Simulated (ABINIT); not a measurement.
**SrC2: single point with PBEsol**

Crystal: SrC2.

```xyz
3
Lattice="-2.0256 2.0256 3.3724 2.0256 -2.0256 3.3724 2.0256 2.0256 -3.3724" Properties=species:S:1:pos:R:3 pbc="T T T"
Sr    0.0000    0.0000    0.0000
C     0.0000    0.0000    4.0035
C     0.0000    0.0000    2.7413
```

The cell isn't the ideal one: cell relaxed.

```yaml
Program: ABINIT 10.8.3 (patched build)
Task: single point
Functional: PBEsol
Potentials_or_basis: PseudoDojo NC SR PBEsol v0.4.1 standard
Cutoff: 1116 eV
k_mesh: 7 × 7 × 7
Occupations: fermi-dirac, width 0.05 eV
Spin: no spin polarisation
```

| Property | Result |
| --- | --- |
| Pressure | 0.0 GPa |
| Band gap on the k mesh | 1.48 eV, indirect (least direct gap 2.35 eV) |
| Valence electrons inside the program's atomic spheres | Sr 6.74; C 4.20 |

Levels at points of the mesh, in eV from the valence-band top:
```tsv
k point	band 6	band 7	band 8	band 9	band 10	band 11	band 12	band 13
(0.00, 0.00, 0.00)	-2.36	-2.27	-0.88	-0.88	3.38	3.38	4.51	5.42
```

Wall time 73 s on 1 thread of Arm Neoverse V2 (shared host), peak memory 0.13 GiB.

Caveat: an odd mesh through Γ misses points on the zone boundary, where band edges often lie.
